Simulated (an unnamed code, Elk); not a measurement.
# As: Kohn–Sham core eigenvalues

```
As
1.0
     1.87741    1.08392    3.70434
    -1.87741    1.08392    3.70434
     0.00000   -2.16785    3.70434
As
2
Direct
  0.22443 0.22443 0.22443
  0.77557 0.77557 0.77557
```

Atom numbers follow the list: As1, As2.

The cell is the one relaxed in the Materials Project (mp-11), not relaxed further here; entries there can be hypothetical.

Level of theory: DFT, PBE, all-electron APW+lo, Dirac cores, scalar-relativistic bands in Elk 11.2.3 with local patches.

Sampling and basis: a Γ-centred 11×11×11 k mesh, Fermi–Dirac smearing of 0.0272 eV, R·Kmax = 8 on the mean sphere radius, lmax = 10, no spin polarisation; the unnamed code's LAPW agrees with Elk's plain run of this crystal in finding no gap (where the two part, Elk's levels and gaps are left out).

Levels are Kohn–Sham eigenvalues in eV below the Fermi level. Cores are solved by the Dirac equation on point nuclei, without Breit or QED terms; the bands are scalar-relativistic. These are initial-state values: measured binding energies are usually larger (except deep s levels of the heaviest atoms), while splittings and shifts carry over better.

List the core levels of As1.

1s 11711.5, 2s 1481.75, 2p1/2 1323.35, 2p3/2 1286.78, 3s 185.87, 3p1/2 132.66, 3p3/2 127.64.

What are the spin–orbit splittings of the core shells of As1?

2p 36.6 eV, 3p 5.0 eV.

Shifts from these values (positive: deeper below the Fermi level) under changes of the run:

| change | As1 1s (eV) | As1 3p3/2 (eV) |
| --- | --- | --- |
| volume scaled by 0.98 | +0.05 | +0.05 |
| volume scaled by 0.96 | +0.10 | +0.12 |
| functional revPBE | ? | +0.07 |
| volume scaled by 1.04 | -0.07 | -0.09 |

Fill in "As1 1s (eV)" for the row "functional revPBE".

+0.83.

Wall-clock times with 2 atoms in the input: unnamed code, 59 s, on one thread of Arm Neoverse N1 or Arm Neoverse V2 (where recorded). The unnamed code was a development build.
